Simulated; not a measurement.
## How far is PAW off for RbAu?

```
Rb Au
1.0
     4.09800    0.00000    0.00000
     0.00000    4.09800    0.00000
     0.00000    0.00000    4.09800
Rb Au
1 1
Direct
  0.50000 0.50000 0.50000
  0.00000 0.00000 0.00000
```

Atoms are numbered in the order listed.

Conventional cell: a = 4.098 Å, b = 4.098 Å, c = 4.098 Å, α = 90.00°, β = 90.00°, γ = 90.00°. Around Rb (atom 1) lie 8 Au at 3.55 Å. Au (atom 2) has 8 Rb at 3.55 Å as nearest neighbours.

The cell is a measured one (Crystallography Open Database entry 1517938); the temperature and pressure of the measurement aren't taken into account, and nothing was relaxed.

No spin–orbit coupling, which matters for the heavy atoms here.

All numbers are computed: DFT, PBEsol, PAW with the program's default frozen-core files, scalar-relativistic; DFT, PBEsol, all-electron PAW with datasets made for the crystal, scalar-relativistic; DFT, PBEsol, all-electron LAPW, scalar-relativistic.

For PAW: a Γ-centred 9×9×9 k mesh, Fermi–Dirac smearing of 0.05 eV, cutoff 420 eV, no spin polarisation; the PAW files were made with PBE, and the program remakes their frozen cores for this functional. The crystal-made all-electron datasets (AE datasets) take a cutoff of 240 eV at this cell. LAPW targets a basis error of 1 meV/atom. The runs share mesh, smearing and spin set-up. Plane-wave (PAW) pressures include the program's estimate of the Pulay term.

Stress and pressure are positive in compression.

Levels count from the top of the valence band.

| quantity | PAW | AE datasets | LAPW |
| --- | --- | --- | --- |
| pressure (GPa) | -0.78 | -0.78 | -0.78 |
| band gap (eV) | 0.152 | 0.154 | 0.154 |
| highest filled level at Γ (eV) | -2.542 | -2.540 | -2.540 |
| lowest empty level at Γ (eV) | 4.632 | 4.633 | 4.634 |
| highest filled level at R (eV) | 0.000 | 0.000 | 0.000 |
| lowest empty level at R (eV) | 1.581 | 1.583 | 1.583 |
| highest filled level at M (eV) | -1.330 | -1.329 | -1.329 |
| lowest empty level at M (eV) | 2.532 | 2.534 | 2.534 |

Run times: 3 timed runs behind this (inputs of 2 atoms) needed 12 to 19 s of wall time each, on one thread of Arm Neoverse V2. Launch command: `dft run input.yaml --threads 1 --pin off --max-ram 3072MiB --backend cpu --events-out ev --progress --plain --runs-dir out`. The hosts were shared, so the times are rough. The program was a development build.
